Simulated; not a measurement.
**YbMnGe single point**

Input file of the program:

```yaml
crystal:
  lattice:
    - [7.293797, 0.0, 0.0]
    - [0.0, 4.312435, 0.0]
    - [0.0, 0.0, 8.044659]
  atoms:
    - { symbol: Yb, position: [0.0157, 0.25, 0.6799] }
    - { symbol: Yb, position: [0.4843, 0.75, 0.1799] }
    - { symbol: Yb, position: [0.5157, 0.25, 0.8201] }
    - { symbol: Yb, position: [0.9843, 0.75, 0.3201] }
    - { symbol: Ge, position: [0.2775, 0.25, 0.3844] }
    - { symbol: Ge, position: [0.2225, 0.75, 0.8844] }
    - { symbol: Ge, position: [0.7775, 0.25, 0.1156] }
    - { symbol: Ge, position: [0.7225, 0.75, 0.6156] }
    - { symbol: Mn, position: [0.1383, 0.25, 0.0626] }
    - { symbol: Mn, position: [0.3617, 0.75, 0.5626] }
    - { symbol: Mn, position: [0.6383, 0.25, 0.4374] }
    - { symbol: Mn, position: [0.8617, 0.75, 0.9374] }
kpoints:
  mp_grid: { grid: [3, 5, 3], shift: [0, 0, 0] }
  band_path:
    path:
      - [0.0, 0.0, 0.0]
      - [0.5, 0.0, 0.0]
      - [0.5, 0.5, 0.0]
      - [0.0, 0.5, 0.0]
      - [0.0, 0.0, 0.0]
      - [0.0, 0.0, 0.5]
      - [0.5, 0.0, 0.5]
      - [0.5, 0.5, 0.5]
      - [0.0, 0.5, 0.5]
      - [0.0, 0.0, 0.5]
      - [0.5, 0.0, 0.0]
    npoints: 6
magnetization:
  spin_polarized: false
scf:
  occupations: { method: fermi_dirac }
  lower_state_search: "off"
  max_iter: 200
hamiltonian:
  pseudopotentials: { kind: paw }
  xc: pbe
basis:
  ecutwfc: 420
  fft_grid_basis: typed
output:
  forces: true
  stress: true
  eigenvalues: true
  bader: true
  populations: true
  elf: true
  write_potential: true
  volumetric_format: npy
  dos:
    e_range: [-12, 8]
    de: 0.05
    projected: { site_lists: { Ge: [Ge], Mn: [Mn], Yb: [Yb] } }
checkpoint:
  read: saved_state
```

The run starts from an earlier solution of this cell. 

Excerpt of what it printed:

```
SCF iter   1: F=—  Δρ=1.65e-3  dr2=4.36e-3
SCF iter   2: F=—  Δρ=7.24e-4  dr2=8.82e-4
SCF iter   3: F=—  Δρ=3.32e-4  dr2=1.39e-4
SCF iter   4: F=—  Δρ=1.32e-4  dr2=3.75e-5
SCF iter   5: F=—  Δρ=7.92e-5  dr2=8.31e-6
SCF iter   6: F=—  Δρ=3.41e-5  dr2=1.76e-6
SCF iter   7: F=—  Δρ=1.48e-5  dr2=3.12e-7
SCF iter   8: F=-87955.8455 eV  Δρ=6.02e-6  dr2=7.62e-8
Free energy (F): -87955.8455 eV
Harris-Foulkes:  -87955.8455 eV  (|F-HF|=1.76e-8)
Internal energy: -87954.7027 eV  (E = F + TS)
E sigma→0 (E₀):  -87955.2741 eV
Entropy (-TS):   -1.1428 eV (-95.236 meV/atom)
Fermi energy:    12.2890 eV
--- Per-component energies (eV) ---
  E_band       = -1255.7448
  E_kinetic    = 3089.2522
  E_local      = -39820.6105  (includes V_loc(G=0)·N_el)
  E_nonlocal   = 4799.4624
  E_hartree    = 17138.8747
  E_xc         = -1410.5751
  E_vxc        = -1654.2898  (∫ρ·V_xc dr)
  E_paw        = -42673.4333  (= ΣΔE_a)
  E_vpaw       = -1947.2905  (= ΣTr[D̂ρ^β])
  E_aug_tail   = 0.0012  (compensation charges beyond the density's cutoff)
  E_ewald      = -29077.6743
  E_smearing   = -1.1428  (= −TS)
--- Forces (eV/Å), atoms counted from 1 ---
  atom   1  Yb    -0.0002     0.0000     0.4129
  atom   2  Yb     0.0002     0.0000     0.4129
  atom   3  Yb    -0.0002     0.0000    -0.4129
  atom   4  Yb     0.0002     0.0000    -0.4129
  atom   5  Ge     0.8327     0.0000     0.2608
  atom   6  Ge    -0.8327     0.0000     0.2608
  atom   7  Ge     0.8327     0.0000    -0.2608
  atom   8  Ge    -0.8327     0.0000    -0.2608
  atom   9  Mn    -0.5172     0.0000    -0.5134
  atom  10  Mn     0.5172     0.0000    -0.5134
  atom  11  Mn    -0.5172     0.0000     0.5134
  atom  12  Mn     0.5172     0.0000     0.5134
--- Stress (GPa, compression-positive) ---
      -10.4101       0.0000       0.0000
        0.0000     -13.4654       0.0000
        0.0000       0.0000     -11.8597
  P = ⅓ Tr σ = -11.9117 GPa (-119.117 kbar)
--- Löwdin populations: 12 sites ---
  site symbol       q [e]
     0     Yb     24.1043
     1     Yb     24.1043
     2     Yb     24.1043
     3     Yb     24.1043
     4     Ge     14.3246
     5     Ge     14.3246
     6     Ge     14.3246
     7     Ge     14.3246
     8     Mn     14.4102
     9     Mn     14.4102
    10     Mn     14.4102
    11     Mn     14.4102
  spilling = 0.0030 (of n_electrons = 212.0000)
--- Bader charges: 12 sites ---
  site symbol  charge [e]  shift [e]
     0     Yb      1.2947     0.0000
     1     Yb      1.2947     0.0000
     2     Yb      1.2947     0.0000
     3     Yb      1.2947     0.0000
     4     Ge     -1.1903     0.0002
     5     Ge     -1.1904     0.0002
     6     Ge     -1.1904     0.0002
     7     Ge     -1.1903     0.0002
     8     Mn     -0.1043     0.0002
     9     Mn     -0.1043     0.0002
    10     Mn     -0.1044     0.0002
    11     Mn     -0.1042     0.0002
```

Origin: a database entry at a rescaled volume. Caveats: no spin polarisation, so a magnetic state may lie lower; atoms or cell far from equilibrium; f levels without a U or exact exchange are poorly placed.

Timing: the run behind this (12 atoms in its input) took 3.7 min of wall time on one thread (processor not recorded). The program was a development build.
